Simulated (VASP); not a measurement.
**GaP: relaxation of cell and atoms with PBE**

GaP:

```
Ga P
1.0
     3.84172    0.00000    0.00000
    -1.92086    3.32703    0.00000
     0.00000    0.00000    6.33293
Ga P
2 2
Direct
  0.33333 0.66667 0.00005
  0.66667 0.33333 0.50005
  0.33333 0.66667 0.37395
  0.66667 0.33333 0.87395
```

Measurements of this composition are mostly on another form, of space group No. 216.

```json
{
  "Program": "VASP 6.6.1",
  "Task": "relaxation of cell and atoms",
  "Functional": "PBE",
  "Potentials or basis": "VASP PAW PBE potentials, release 64 (Ga_d_GW, P_GW)",
  "Cutoff": "680 eV",
  "k mesh": "8 × 8 × 4",
  "Occupations": "fermi-dirac, width 0.05 eV",
  "Spin": "no spin polarisation",
  "Further INCAR settings": "ALGO = Fast; EDIFF = 1e-07; IBRION = 2; EDIFFG = -0.005; NSW = 60; ISIF = 3"
}
```

| Item | Value |
| --- | --- |
| Relaxed volume | 20.85 Å³/atom |
| Relaxed cell | a = 3.881 Å, b = 3.881 Å, c = 6.395 Å, α = 90.00°, β = 90.00°, γ = 120.00° |
| Space group after relaxing (to 0.05 Å) | P6_3mc (No. 186) |
| Energy gained by relaxing | 4.7 meV/atom |
| Ionic steps | 8 |
| Pressure after relaxing | 0.0 GPa |
| Band gap on the k mesh | 1.29 eV, direct |

Step by step:
```csv
step,energy change (eV),largest force (eV/Å),pressure (GPa),volume (Å³)
1,0.0000,0.0032,2.21,80.94
2,-0.0167,0.0143,-0.79,84.26
3,-0.0188,0.0103,-0.41,83.50
4,-0.0185,0.0084,0.21,83.08
5,-0.0187,0.0092,0.25,83.22
6,-0.0188,0.0097,0.08,83.36
7,-0.0188,0.0100,-0.01,83.41
8,-0.0188,0.0005,0.01,83.41
```

Final structure:
```yaml
crystal:
  lattice:
    - [3.88073, 0.00000, 0.00000]
    - [-1.94036, 3.36081, 0.00000]
    - [0.00000, 0.00000, 6.39533]
  atoms:
    - { symbol: Ga, position: [0.33333, 0.66667, 0.00000] }
    - { symbol: Ga, position: [0.66667, 0.33333, 0.50000] }
    - { symbol: P, position: [0.33333, 0.66667, 0.37400] }
    - { symbol: P, position: [0.66667, 0.33333, 0.87400] }
```

Levels at points of the mesh, in eV from the valence-band top:
| k point | band 15 | band 16 | band 17 | band 18 | band 19 | band 20 | band 21 | band 22 |
| --- | --- | --- | --- | --- | --- | --- | --- | --- |
| (0.00, 0.00, 0.00) | -1.19 | -0.17 | 0.00 | 0.00 | 1.29 | 1.59 | 3.67 | 3.67 |
| (0.50, 0.00, 0.00) | -4.05 | -2.64 | -2.36 | -1.16 | 1.56 | 2.79 | 3.81 | 4.64 |
| (0.00, 0.00, 0.50) | -0.67 | -0.67 | -0.67 | -0.67 | 2.04 | 2.04 | 4.42 | 4.42 |
| (0.50, 0.00, 0.50) | -2.10 | -2.10 | -2.02 | -2.02 | 1.67 | 1.67 | 3.07 | 3.07 |

Run time: 6.5 min on 1 thread of Intel(R) Xeon(R) Platinum 8559C (Emerald Rapids), on a shared host, peak memory 0.32 GiB.

A k mesh can miss the band edges.
